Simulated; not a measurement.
**CsCl: levels along high-symmetry lines**

```
Cs Cl
1.0
     0.00000    3.51000    3.51000
     3.51000    0.00000    3.51000
     3.51000    3.51000    0.00000
Cs Cl
1 1
Direct
  0.00000 0.00000 0.00000
  0.50000 0.50000 0.50000
```

Atom numbers follow the list: Cs1, Cl2.

The cell is COD entry 9008620, as deposited and not checked against the literature; nothing was relaxed.

Spin–orbit coupling is left out, though it moves levels of the heavy atoms by tenths of an eV or more.

Computed with DFT, PBE, all-electron LAPW, scalar-relativistic.

Settings: a Γ-centred 6×6×6 k mesh, Fermi–Dirac smearing of 0.02 eV, basis error target 0.5 meV/atom, no spin polarisation.

Points in fractions of the reciprocal vectors of this cell: Γ (0, 0, 0), X (0.5, 0, 0.5), U (0.625, 0.25, 0.625), K (0.375, 0.375, 0.75), L (0.5, 0.5, 0.5), W (0.5, 0.25, 0.75). The path joins them by straight lines in the order Γ–X–U–K–Γ–L–W–X; legs that retrace an earlier one aren't tabulated. Energies are in eV from the top of the valence band.

Q: Is there a gap?

A: 4.91 eV.

Q: List the levels between -8 and 6 eV at the symmetry points.

A: 
Γ: -5.67 (×3), -0.02 (×3), 4.91
X: -6.07, -5.83 (×2), -0.01, 0.00 (×2), 5.52
U: -6.00, -5.81, -5.77, -0.26, -0.16, -0.03
K: -6.00, -5.81, -5.77, -0.26, -0.16, -0.03
L: -5.78, -5.68 (×2), -0.63, -0.35 (×2)
W: -5.95 (×2), -5.69, -0.39, -0.03 (×2)

Run time: the run behind this (2 atoms in its input) took 5.9 s of wall time on one thread (processor not recorded). The program was a development build.
